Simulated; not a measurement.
BaAlGeH, DFT, PBEsol, all-electron LAPW, scalar-relativistic, run on 1 thread of Intel(R) Xeon(R) 6975P-C (Granite Rapids) on a shared host.

Structure from Materials Project entry mp-1207108 (possibly hypothetical), not relaxed further.

Command: `dft run input.yaml --threads 1 --pin off --max-ram 4096MiB --backend cpu --events-out ev --progress --plain --runs-dir out`

```yaml
crystal:
  lattice:
    - [4.3823160144, 0.0, 0.0]
    - [-2.1911580072, 3.7951969959, 0.0]
    - [0.0, 0.0, 5.250054]
  atoms:
    - { symbol: Ba, position: [0.3333333333, 0.6666666667, 0.099017] }
    - { symbol: Al, position: [0.0, 0.0, 0.641351] }
    - { symbol: Ge, position: [0.6666666667, 0.3333333333, 0.552739] }
    - { symbol: H, position: [0.0, 0.0, 0.972894] }
kpoints:
  mp_grid: { grid: [7, 7, 5] }
  band_path:
    path:
      - [0.0, 0.0, 0.0]
      - [0.5, 0.0, 0.0]
      - [0.3333333333, 0.3333333333, 0.0]
      - [0.0, 0.0, 0.0]
      - [0.0, 0.0, 0.5]
      - [0.5, 0.0, 0.5]
      - [0.3333333333, 0.3333333333, 0.5]
      - [0.0, 0.0, 0.5]
      - [0.5, 0.0, 0.5]
    npoints: 5
scf:
  occupations: { method: fermi_dirac, width: 0.02 }
hamiltonian:
  xc: pbesol
  pseudopotentials: { kind: all_electron, lapw: { basis_error: 0.0005 } }
output:
  forces: true
  stress: true
  eigenvalues: true
```

Q: How large is the problem that the program sets up?

A: 32 irreducible k-points, 1143 plane waves at Γ, 38 bands.

Q: Estimate the wall time and the peak memory.

A: 37 s of wall time for 9 SCF iterations, with a peak of 0.48 GiB. Times on shared machines scatter by tens of per cent.

Q: And the same cell and mesh by PAW with the default files, asked for forces, stress, eigenvalues, efg and the same band path, on the same hardware?

A: 6.8 s, peak memory 0.48 GiB.
